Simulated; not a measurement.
Stiffness of InTe from strained cells

```
CELL_PARAMETERS angstrom
3.61000 0.00000 0.00000
0.00000 3.61000 0.00000
0.00000 0.00000 3.61000
ATOMIC_POSITIONS crystal
In 0.00000 0.00000 0.00000
Te 0.50000 0.50000 0.50000
```

Atoms are numbered in the order listed.

The conventional cell has a = 3.610 Å, b = 3.610 Å, c = 3.610 Å, α = 90.00°, β = 90.00°, γ = 90.00°. In (atom 1) is surrounded by 8 Te at 3.13 Å. Te (atom 2) is surrounded by 8 In at 3.13 Å.

The cell comes from COD entry 1537671, which wasn't checked; take it as a given geometry.

Spin–orbit coupling is left out, though it moves levels of the heavy atoms by tenths of an eV or more.

Method: DFT, PBE, all-electron LAPW, scalar-relativistic.

Numerical set-up: a Γ-centred 10×10×10 k mesh, Fermi–Dirac smearing of 0.05 eV, basis error target 1 meV/atom, no spin polarisation.

The unstrained cell is at 14.01 GPa. Large strains and very small stresses are left out. Each strain is applied once, with fractional coordinates held (clamped ions), and σ below is the change of stress, positive in tension. One finite strain gives stress–strain coefficients at this pressure with an error of the order of the strain times third-order constants, a few per cent for each per cent of strain. In a metal the k mesh adds noise of tens of per cent to soft shears.

Question: Estimate the stiffness probed by this change, and the stress that it gives: z strained by +3 % at fixed volume.

Answer: σzz − σxx = 1.06 GPa and εzz − εxx = 0.0447, so C11 − C12 = (σzz − σxx)/(εzz − εxx) = 24 GPa.

Timing: of two timed runs behind this (inputs of 2 atoms), the shorter needed 24 s of wall time and the longer 33 s, on one thread of Arm Neoverse V1 (where recorded). Some hosts were shared, so the times are rough. The program was a development build.
